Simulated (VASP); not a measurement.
RbVF3: single point with PBE

Crystal: RbVF3.

```
CELL_PARAMETERS angstrom
4.18200 0.00000 0.00000
0.00000 4.18200 0.00000
0.00000 0.00000 4.18200
ATOMIC_POSITIONS crystal
Rb 0.00000 0.00000 0.00000
V 0.50000 0.50000 0.50000
F 0.50000 0.00000 0.50000
F 0.00000 0.50000 0.50000
F 0.50000 0.50000 0.00000
```

```json
{
  "Program": "VASP 6.6.1",
  "Task": "single point",
  "Functional": "PBE",
  "Potentials or basis": "VASP PAW PBE potentials, release 64 (Rb_sv_GW, V_sv_GW, F_GW)",
  "Cutoff": "550 eV",
  "k mesh": "7 × 7 × 7",
  "Occupations": "gaussian, width 0.05 eV",
  "Spin": "collinear spin, ferromagnetic start",
  "Starting moments": "[0.0, 2.0, 0.0, 0.0, 0.0] μB"
}
```

```
Band gap on the k mesh                                : 0.88 eV, indirect (least direct gap 1.22 eV)
Net moment                                            : 3.00 μB per cell
Site moments                                          : Rb +0.01; V +2.42; F +0.02 μB
Valence electrons inside the program's atomic spheres : Rb 7.79; V 10.71; F 5.84
```

Levels at points of the mesh, in eV from the valence-band top:
Spin up:
```csv
k point,band 20,band 21,band 22,band 23,band 24,band 25,band 26,band 27
"(0.00, 0.00, 0.00)",-6.13,-1.06,-1.06,-1.06,0.88,0.88,1.27,4.07
```
Spin down:
| k point | band 16 | band 17 | band 18 | band 19 | band 20 | band 21 | band 22 | band 23 | band 24 | band 25 |
| --- | --- | --- | --- | --- | --- | --- | --- | --- | --- | --- |
| (0.00, 0.00, 0.00) | -6.35 | -6.35 | -6.07 | -6.07 | -6.07 | 1.68 | 1.83 | 1.83 | 1.83 | 2.16 |

It took 52 s on 1 thread of Intel(R) Xeon(R) 6975P-C (Granite Rapids), on a shared host, peak memory 0.27 GiB.

Caveat: an odd mesh through Γ misses points on the zone boundary, where band edges often lie.
